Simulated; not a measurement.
Set up this calculation, as the native input.

```
Task                : single point
Functional          : PBE
Potentials or basis : built-in PAW
Cutoff              : 420 eV (not typed: the program's choice for these potentials)
k mesh              : 5 × 5 × 5
Occupations         : fermi-dirac, width 0.05 eV
Spin                : collinear spin, ferromagnetic start
Starting moments    : [0.0, 3.0, 0.0, 0.0, 0.0] μB
```

Crystal: FeBiO3.

```
CELL_PARAMETERS angstrom
2.75687 1.60776 2.29756
-2.75687 1.60776 2.29756
0.00000 -3.21551 2.29756
ATOMIC_POSITIONS crystal
Bi 0.00000 0.00000 0.00000
Fe 0.50000 0.50000 0.50000
O 0.50000 0.50000 0.00000
O 0.50000 0.00000 0.50000
O 0.00000 0.50000 0.50000
```

The cell isn't the ideal one: strained by -1 %.

The input as run:

input.yaml

```yaml
crystal:
  lattice:
    - [2.7568672538, 1.6077556072, 2.2975621059]
    - [-2.7568672538, 1.6077556072, 2.2975621059]
    - [0.0, -3.2155112144, 2.2975621059]
  atoms:
    - { symbol: Bi, position: [0.0, 0.0, 0.0] }
    - { symbol: Fe, position: [0.5, 0.5, 0.5], spin: 3.0 }
    - { symbol: O, position: [0.5, 0.5, 0.0] }
    - { symbol: O, position: [0.5, 0.0, 0.5] }
    - { symbol: O, position: [0.0, 0.5, 0.5] }
hamiltonian:
  xc: pbe
  pseudopotentials: { kind: paw }
magnetization:
  spin_polarized: true
kpoints:
  mp_grid: { grid: [5, 5, 5] }
scf:
  occupations: { method: fermi_dirac, width: 0.05 }
output:
  forces: true
  stress: true
  eigenvalues: true
  write_density: true
  write_potential: true
  elf: true
  volumetric_format: npy
```

Potentials or basis: built-in PAW.

The run is started by

```console
$ dft run input.yaml --threads 2 --pin off --max-ram 5632MiB --backend cpu --events-out ev --progress --plain --runs-dir out
```

Results of the run:

The pressure is -7.8 GPa and the band gap on the k mesh is none (metal or under the smearing width). The net moment is 3.40 μB per cell. The absolute moment is 3.46 μB per cell. The site moments are Bi -0.00; Fe +2.84; O +0.09 μB.

Caveat: the pressure holds a Pulay correction of +0.6 GPa for the finite cutoff; spin-orbit coupling is left out, which moves the levels of the heavy elements; a cell with one magnetic atom can't hold antiferromagnetic order, which such compounds often take; semilocal functionals often make such compounds metallic where correlation or magnetic order opens a gap, which also shifts bond lengths.

Run time: 9 s on 2 threads of Arm Neoverse V1 (shared host), peak memory 0.43 GiB.
